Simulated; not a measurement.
Runs of the program on CrSBr. The structure is orthorhombic, space group Pmmn (No. 59). The conventional cell has a = 3.540 Å, b = 4.755 Å, c = 8.394 Å, α = 90.00°, β = 90.00°, γ = 90.00°. Br (site symmetry mm2) has 2 Cr at 2.51 Å as nearest neighbours. Cr (site symmetry mm2) is surrounded by 4 S at 2.39 to 2.42 Å and 2 Br at 2.51 Å. S (site symmetry mm2) is surrounded by 4 Cr at 2.39 to 2.42 Å. The cell is a database's computed one.

| U | gap on the mesh (eV) | pressure (GPa) | moment (μB) | largest force (eV/Å) |
| --- | --- | --- | --- | --- |
| Cr d U = 1 eV | 0.48 | (b) | 6.00 | 0.25 |
| Cr d U = 8 eV | none | 4.4 | 6.00 | 0.43 |
| Cr d U = 4 eV | (c) | 0.3 | 6.00 | 0.15 |
| Cr d U = 5 eV | 0.35 | 1.2 | 6.00 | (a) |
| Cr d U = 2 eV | 0.58 | -1.4 | 6.00 | 0.16 |

Alike in all rows: task projected density of states; level PBEsol+U; potentials or basis built-in PAW; spin collinear, ferromagnetic start; cell as given; k mesh 8 × 6 × 3; cutoff (eV) 420; smearing fermi-dirac 0.05 eV.

Estimate the missing entries.

(a) 0.21; (b) -2.1; (c) 0.46.

Caveats: the magnetic or orbital state may not be the lowest; only a ferromagnetic start was run, and an antiferromagnetic order may lie lower in energy; the PAW data sets come from PBE, with cores solved anew for the run's functional, which leaves a small shift of forces and pressure; the density of states is complete only up to the lowest level of the last band computed; odd divisions of the mesh miss points on the zone boundary, where band edges often lie, so the gap on the mesh can be too wide (some runs).

A k mesh can miss the band edges, and the runs leave out spin-orbit coupling on Br.

A gap of «none» marks a metal or a gap under the smearing width.

Time and hardware: 5 timed runs behind this (inputs of 6 atoms) took 48 s to 3.5 min of wall time each (median 53 s), on 2 threads of Arm Neoverse V2. Launch command: `dft run input.yaml --threads 2 --pin off --max-ram 5632MiB --backend cpu --events-out ev --progress --plain --runs-dir out`. The hosts were shared, and the program was a development build.
